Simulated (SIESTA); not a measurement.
# Ag: equation of state with PBEsol

The system is Ag.

```
Ag
1.0
    -1.65565    1.65565    1.65565
     1.65565   -1.65565    1.65565
     1.65565    1.65565   -1.65565
Ag
1
Direct
  0.00000 0.00000 0.00000
```

This isn't the form of Ag at room conditions, which is fcc.

```json
{
  "Program": "SIESTA 5.4.2",
  "Task": "equation of state",
  "Functional": "PBEsol",
  "Potentials or basis": "PseudoDojo 0.4 standard (PBEsol files)",
  "Basis": "DZP (energy shift 0.003 Ry; two zetas on semicore shells)",
  "Grid cutoff": "800 Ry",
  "Energy shift": "0.003 Ry",
  "k mesh": "11 × 11 × 11",
  "Occupations": "fermi-dirac, width 0.05 eV",
  "Spin": "no spin polarisation"
}
```

The equilibrium volume is 16.87 Å³/atom (rough: see the caveat) and the bulk modulus is 125 GPa (rough).

Energy against volume, from the lowest point:
| volume (Å³/atom) | energy (meV/atom) |
| --- | --- |
| 17.065 | 0.00 |
| 17.428 | 5.81 |
| 17.791 | 16.31 |
| 18.154 | 30.84 |
| 18.517 | 49.16 |
| 18.880 | 70.28 |
| 19.243 | 93.85 |

All runs of the series together: 2.4 min on 1 thread of Arm Neoverse V1 (shared host).

Caveat: the minimum lies near or beyond the end of the volumes run; short orbitals over semicore shells can move pressures by several GPa; the basis of atomic orbitals isn't converged, which shifts pressures, moduli and gaps.
